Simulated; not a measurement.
Runs of the program on PbS. Symmetry: Cmcm, No. 63, orthorhombic system. Conventional cell: a = 4.160 Å, b = 11.983 Å, c = 4.279 Å, α = 90.00°, β = 90.00°, γ = 90.00°. Pb (site symmetry m2m) is surrounded by 5 S at 2.69 to 2.99 Å. S (site symmetry m2m) has 5 Pb at 2.69 to 2.99 Å as nearest neighbours. Measurements of this composition are mostly on another form, of space group No. 225.

| task | level | spin | cell | k mesh | points for each segment of the path | gap on the mesh (eV) | pressure (GPa) | relaxed volume (Å³/atom) | largest force (eV/Å) |
| --- | --- | --- | --- | --- | --- | --- | --- | --- | --- |
| band structure | LDA | off | as given | 7 × 7 × 6 | 14 | (b) | -3.5 | - | 0.11 |
| relaxation of cell and atoms | RPBE+D3(BJ) | off | relaxed | 7 × 7 × 6 | - | 0.28 | 0.0 | 20.14 | - |
| band structure | PBE | SOC, no magnetisation | as given | 5 × 5 × 5 | 14 | (c) | 0.9 | - | 0.02 |
| relaxation of cell and atoms | RPBE+D4 | off | relaxed | 7 × 7 × 6 | - | (d) | 0.0 | (a) | - |
| relaxation of cell and atoms | LDA | off | relaxed | 7 × 7 × 6 | - | 0.96 | 0.0 | 24.27 | - |

Alike in all rows: potentials or basis built-in PAW; cutoff (eV) 420; smearing fermi-dirac 0.05 eV.

Fill in the values left out.

(a) 25.33; (b) 1.11; (c) 0.95; (d) 1.29.

Caveats: spin-orbit coupling is left out, which as a rule narrows the gap of such compounds by several tenths of an eV (some runs); the PAW data sets come from PBE, with cores solved anew for the run's functional, which leaves a small shift of forces and pressure (some runs); odd divisions of the mesh miss points on the zone boundary, where band edges often lie, so the gap on the mesh can be too wide (some runs); the plane-wave basis is chosen anew once the cell has moved, so the energies of steps on either side of that aren't comparable (some runs); the k mesh misses the band edges, so the gap on the mesh is wider than the one along the path (some runs); the volume moved by over 15 % (some runs).

A k mesh can miss the band edges, and rows without SOC leave out spin-orbit coupling on Pb.

Wall times with 4 atoms in the input: LDA band structure, 16 s; LDA cell relaxation, 36 s; RPBE+D4 cell relaxation, 50 s; RPBE+D3(BJ) cell relaxation, 68 s; PBE band structure with spin-orbit coupling, 2.1 min. They ran on 2 threads of Intel Xeon at 2.7 GHz. Launch command: `dft run input.yaml --threads 2 --pin off --max-ram 5632MiB --backend cpu --events-out ev --progress --plain --runs-dir out`. The times give a sense of scale, and aren't a controlled comparison. The hosts were shared with other jobs. The program was a development build.
